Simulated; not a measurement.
LaCuSeO (started from an entry of an open crystallographic database) at its r2SCAN geometry, run at 3 levels of theory. No magnetic order and no zero-point or thermal motion.

The PBE+SOC input:
```yaml
crystal:
  lattice:
    - [4.0570848142, 0.0, 0.0]
    - [0.0, 4.0570848142, 0.0]
    - [0.0, 0.0, 8.8167512488]
  atoms:
    - { symbol: La, position: [0.5, 0.0, 0.1403323573] }
    - { symbol: La, position: [0.0, 0.5, 0.8596676427] }
    - { symbol: Cu, position: [0.5, 0.5, 0.5] }
    - { symbol: Cu, position: [0.0, 0.0, 0.5] }
    - { symbol: Se, position: [0.5, 0.0, 0.6669120287] }
    - { symbol: Se, position: [0.0, 0.5, 0.3330879713] }
    - { symbol: O, position: [0.5, 0.5, 0.0] }
    - { symbol: O, position: [0.0, 0.0, 0.0] }
kpoints:
  mp_grid: { grid: [6, 6, 4] }
  band_path:
    path:
      - [0.0, 0.0, 0.0]
      - [0.0, 0.5, 0.0]
      - [0.5, 0.5, 0.0]
      - [0.0, 0.0, 0.5]
      - [0.0, 0.5, 0.5]
      - [0.5, 0.5, 0.5]
    npoints: 1
hamiltonian:
  xc: pbe
scf:
  occupations: { method: fixed }
  n_extra_bands: 12
magnetization:
  noncollinear: true
  spin_orbit: true
output:
  forces: true
  stress: true
  eigenvalues: true
```

Main results, then, where recorded, the levels near the gap in eV from the Fermi energy (columns number the bands from 0), one row a point of the path (Γ, X, M, Z, R, A):
```
Crystal: 8 atoms, lattice volume = 145.123 Å³
Symmetry: 16 space group operations + 16 with time reversal
Magnetic group: BNS 129.412 (UNI 1072)
```
```
Basis set: ecut = 420 eV, 2837 PW (Γ)
k-points: 30 of 144
SCF 1 converged in 12 iterations: F = -37846.347200 eV  dr2 = 6.24e-8
Free energy (F): -37846.347200 eV
Fermi energy:    12.136287 eV
--- Forces (eV/Å), atoms counted from 1 ---
  atom   1  La      0.00000      0.00000      0.09084
  atom   2  La      0.00000      0.00000    -0.09084
  atom   3  Cu      0.00000      0.00000      0.00000
  atom   4  Cu      0.00000      0.00000      0.00000
  atom   5  Se      0.00000      0.00000      0.17255
  atom   6  Se      0.00000      0.00000    -0.17255
  atom   7  O       0.00000      0.00000      0.00000
  atom   8  O       0.00000      0.00000      0.00000
--- Stress (GPa, compression-positive) ---
        1.392931       0.000000       0.000000
        0.000000       1.392931       0.000000
        0.000000       0.000000       1.128698
  P = ⅓ Tr σ = 1.3049 GPa (13.049 kbar)
```
```tsv
band_94	band_95	band_96	band_97	band_98	band_99	band_100	band_101	band_102	band_103	band_104	band_105	band_106	band_107	band_108	band_109
-1.534	-1.534	-1.453	-1.453	-0.608	-0.608	-0.110	-0.110	0.000	0.000	1.443	1.443	1.492	1.492	1.981	1.981
-2.158	-2.158	-0.942	-0.942	-0.942	-0.942	-0.766	-0.766	-0.766	-0.766	1.963	1.963	1.963	1.963	2.292	2.292
-2.034	-2.034	-1.942	-1.942	-1.942	-1.942	-1.295	-1.295	-1.295	-1.295	2.263	2.263	2.263	2.263	2.549	2.549
-1.494	-1.494	-1.462	-1.462	-1.060	-1.060	-0.220	-0.220	-0.110	-0.110	1.512	1.512	1.882	1.882	2.050	2.050
-2.164	-2.164	-0.863	-0.863	-0.863	-0.863	-0.726	-0.726	-0.726	-0.726	1.989	1.989	1.989	1.989	2.324	2.324
-2.036	-2.036	-1.943	-1.943	-1.943	-1.943	-1.298	-1.298	-1.298	-1.298	2.412	2.412	2.412	2.412	2.647	2.647
```

With PBE+SOC the gap is 1.44 eV and direct, at Γ.

r2SCANh. Against the first input these blocks differ (the band path and keys that only write files left aside):
```yaml
kpoints:
  mp_grid: { grid: [4, 4, 2] }
hamiltonian:
  xc: r2scanh
scf:
  occupations: { method: fixed }
  n_extra_bands: 6
```
(magnetization left out)

```
Basis set: ecut = 500 eV, 3713 PW (Γ)
k-points: 12 of 32
SCF 1 stopped early in 6 iterations: F = -37897.805100 eV  dr2 = 2.73e-5
SCF 2 stopped early in 8 iterations: F = -37895.307810 eV  dr2 = 2.94e-7
hybrid outer 1: dexx = +5.844e-3 eV, tail = 1.15e-5 eV
SCF 3 converged in 3 iterations: F = -37895.307687 eV  dr2 = 2.51e-9
hybrid outer 2: dexx = +1.038e-7 eV, tail = 1.00e-8 eV, Δε = 1.52e-3 eV, ΔF = 2.15e-3 eV/Å
Free energy (F): -37895.307687 eV
Fermi energy:    11.516039 eV
--- Forces (eV/Å), atoms counted from 1 ---
  atom   1  La      0.00000      0.00000    -0.09840
  atom   2  La      0.00000      0.00000      0.09840
  atom   3  Cu      0.00000      0.00000      0.00000
  atom   4  Cu      0.00000      0.00000      0.00000
  atom   5  Se      0.00000      0.00000      0.07095
  atom   6  Se      0.00000      0.00000    -0.07095
  atom   7  O       0.00000      0.00000      0.00000
  atom   8  O       0.00000      0.00000      0.00000
--- Stress (GPa, compression-positive) ---
       -0.082460       0.000000       0.000000
        0.000000      -0.082460       0.000000
        0.000000       0.000000      -0.102357
  P = ⅓ Tr σ = -0.0891 GPa (-0.891 kbar)
```
```tsv
band_47	band_48	band_49	band_50	band_51	band_52	band_53	band_54
-1.740	-1.654	-0.483	0.000	0.000	2.594	2.755	3.001
-2.423	-0.946	-0.946	-0.763	-0.763	3.175	3.175	3.627
-2.208	-2.169	-2.169	-1.467	-1.467	3.363	3.363	4.039
-1.682	-1.654	-0.969	-0.103	-0.103	2.699	3.103	3.174
-2.429	-0.866	-0.866	-0.722	-0.722	3.229	3.229	3.723
-2.208	-2.172	-2.172	-1.469	-1.469	3.636	3.636	4.275
```

With r2SCANh the gap is 2.59 eV and direct, at Γ. The mean stress, -0.1 GPa, is small, and the program warns that its thresholds are loose for a hybrid's stress.

Q: Another run on the same cell gave
```
Basis set: ecut = 420 eV, 2837 PW (Γ)
k-points: 12 of 32
SCF 1 stopped early in 4 iterations: F = -37834.623921 eV  dr2 = 5.76e-5
SCF 2 stopped early in 8 iterations: F = -37838.776715 eV  dr2 = 3.71e-6
hybrid outer 1: dexx = +1.540e-2 eV, tail = 3.86e-5 eV
SCF 3 converged in 5 iterations: F = -37838.776520 eV  dr2 = 1.34e-9
hybrid outer 2: dexx = +3.310e-7 eV, tail = 8.46e-9 eV, Δε = 2.75e-3 eV, ΔF = 2.95e-3 eV/Å
Free energy (F): -37838.776520 eV
Fermi energy:    11.553800 eV
--- Forces (eV/Å), atoms counted from 1 ---
  atom   1  La      0.00000      0.00000    -0.06783
  atom   2  La      0.00000      0.00000      0.06783
  atom   3  Cu      0.00000      0.00000      0.00000
  atom   4  Cu      0.00000      0.00000      0.00000
  atom   5  Se      0.00000      0.00000      0.20996
  atom   6  Se      0.00000      0.00000    -0.20996
  atom   7  O       0.00000      0.00000      0.00000
  atom   8  O       0.00000      0.00000      0.00000
--- Stress (GPa, compression-positive) ---
        0.770176       0.000000       0.000000
        0.000000       0.770176       0.000000
        0.000000       0.000000       0.589747
  P = ⅓ Tr σ = 0.7100 GPa (7.100 kbar)
```
```tsv
band_47	band_48	band_49	band_50	band_51	band_52	band_53	band_54
-1.798	-1.747	-0.483	0.000	0.000	2.453	2.469	2.835
-2.522	-0.986	-0.986	-0.780	-0.780	2.992	2.992	3.486
-2.313	-2.256	-2.256	-1.550	-1.550	3.218	3.218	3.862
-1.724	-1.724	-1.013	-0.110	-0.110	2.540	2.932	3.027
-2.528	-0.898	-0.898	-0.735	-0.735	3.032	3.032	3.578
-2.313	-2.261	-2.261	-1.551	-1.551	3.461	3.461	4.105
```
Which level of theory and mesh gave it?

A: It is DDH-PBE0, judged by the exchange loop and the size of the gap (a near hybrid could fit too), on 4×4×2; the blocks that differ from the first input, but for the band path:
```yaml
crystal:
  host: atoms
kpoints:
  mp_grid: { grid: [4, 4, 2] }
hamiltonian:
  xc:
    exchange: pbe
    correlation: pbe
    exx: { coeff: inverse_dielectric }
scf:
  occupations: { method: fixed }
  n_extra_bands: 6
```
(magnetization left out)
With DDH-PBE0 the gap is 2.45 eV and direct, at Γ. The mean pressure at these positions is +0.7 GPa, compression counted positive. (The program warns that its thresholds are loose for a hybrid's stress.)

Small level splittings and stresses of the hybrids carry the error of their coarser meshes.

Totals of different functionals, or with and without spin-orbit coupling, can't be compared.

Only the levels marked +SOC include spin-orbit coupling.

The meshes of the hybrids are coarse, so their gaps aren't converged to the digits shown.

Cost: 7 timed runs behind this (inputs of 8 atoms) took 11 s to 3.5 min of wall time each (median 70 s), on 4 threads of Arm Neoverse V1. Among them: PBE band structure, 11 s; PBE relaxation, 37 s; r2SCAN relaxation, 70 s; r2SCANh single point, 2.5 min. Launch command: `dft run input.yaml --threads 4 --pin off --max-ram 7372MiB --backend cpu --events-out ev --progress --plain --runs-dir out`. The times give a sense of scale, and aren't a controlled comparison. The machines were shared with other jobs. The program was a development build.
